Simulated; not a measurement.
Runs of the program on BiPt. It takes space group P6_3/mmc (No. 194, hexagonal). Conventional cell: a = 4.315 Å, b = 4.315 Å, c = 5.490 Å, α = 90.00°, β = 90.00°, γ = 120.00°. Bi (site symmetry -6m2) has 6 Pt at 2.84 Å as nearest neighbours. Around Pt (site symmetry -3m) lie 2 Pt at 2.75 Å and 6 Bi at 2.84 Å.

```tsv
level	cutoff (eV)	gap on the mesh (eV)	pressure (GPa)	relaxed volume (Å³/atom)
revPBE	420	none	0.0	24.01
BLYP	420	none	0.0	(a)
PBEsol	420	none	0.0	22.59
r2SCAN	500	none	0.0	(b)
RPBE	420	none	0.0	24.16
```

Alike in all rows: task relaxation of cell and atoms; potentials or basis built-in PAW; no spin polarisation; cell relaxed; k mesh 7 × 7 × 5; smearing fermi-dirac 0.05 eV.

Q: Estimate the missing entries.

A: (a) 25.23; (b) 23.00.

Caveats: the plane-wave basis is chosen anew once the cell has moved, so the energies of steps on either side of that aren't comparable; spin-orbit coupling is left out, which moves the levels of the heavy elements; the PAW data sets come from PBE, with cores solved anew for the run's functional, which leaves a small shift of forces and pressure.

A k mesh can miss the band edges, and the runs leave out spin-orbit coupling on Bi, Pt.

A gap of «none» marks a metal or a gap under the smearing width.

Runs at the PBE level aren't shown here.

Wall-clock times with 4 atoms in the input: BLYP cell relaxation, 16 s; RPBE cell relaxation, 22 s; PBEsol cell relaxation, 24 s; revPBE cell relaxation, 26 s; r2SCAN cell relaxation, 42 s. They ran on one thread of Intel Xeon at 2.3 GHz. The times give a sense of scale, and aren't a controlled comparison. The hosts were shared, so the times are rough. The program was a development build.
